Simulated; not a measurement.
**How much do the gradients of MgO with Cd replacing Mg depend on the method?**

Cell: a supercell of MgO (rock salt type, Fm-3m) built from a refined structure from the COD, with the ions relaxed around the defect (PBE).

Space group Fm-3m (No. 225); a = 12.6510 Å.

```
site  Wyckoff  site symmetry       x       y       z
  Cd       4a           m-3m  0.0000  0.0000  0.0000
 Mg2      48h           m.m2  0.1677  0.1677  0.0000
 Mg5      32f            .3m  0.3335  0.1665  0.1665
Mg15      24e           4m.m  0.5000  0.5000  0.3349
 O28      32f            .3m  0.1665  0.1665  0.1665
 O30      24e           4m.m  0.5000  0.5000  0.1760
 O32      48i           m.m2  0.5000  0.3333  0.3333
 O41       4b           m-3m  0.5000  0.5000  0.5000
```

One atom of each set is listed; the run and its k-mesh use a cell of 54 atoms with edges of 8.95, 8.95, 8.95 Å.

First run. All values are calculated (DFT, PBE, plane waves and PAW, scalar-relativistic, 420 eV cutoff, Γ-centred 3×3×3 k-points, Fermi–Dirac smearing 0.01 eV), not measured.

| site | V_zz (10²¹ V/m²) | η |
| --- | --- | --- |
| Cd | 0.00 | – |
| Mg2 | 0.27 | 0.62 |
| Mg15 | -0.61 | 0.00 |
| O28 | 0.17 | 0.00 |
| O30 | 1.15 | 0.00 |
| O32 | -0.66 | 0.25 |

Second run. The same atoms and settings, except that the functional is r2SCAN and the cutoff is 500 eV.

Q: What does the second run give?

A: 

```
site   V_zz     η  change of V_zz
  Cd   0.00     –            0.00
 Mg2   0.29  0.61           +0.02
Mg15  -0.66  0.00           -0.05
 O28   0.19  0.00           +0.02
 O30   0.95  0.00           -0.20
 O32  -0.68  0.24           -0.02
```

The largest change of V_zz is on O30, from 1.15 to 0.95. In per cent, |V_zz| changes by +8 on Mg, -17 to +3 on O (all sites that start above 0.5). Other sites with |V_zz| of 0.02 or less aren't listed.

The defect repeats with the cell of 54 atoms, so it feels its images: sites between two images don't show the values beside a lone defect, and zeros or small values of η there can come from the images' arrangement. The relaxation keeps the site symmetry m-3m of the start, so the impurity can't leave its site; a start off the site could end lower. Without spin–orbit coupling (the program notes it for Cd) the gradients can shift by some per cent, and by up to a factor of two, as the program warns.
For the first run: The cell keeps the host's lattice, where the PBE pressure is 7 GPa.

Cost: of two timed runs behind this (inputs of 54 atoms), the shorter took 5.9 min of wall time and the longer 15 min, on one thread of AMD EPYC 7571. Launch command: `dft run input.yaml --threads 1 --pin off --max-ram 3072MiB --backend cpu --events-out ev --progress --plain --runs-dir out`. The machines were shared, and the program was a development build.
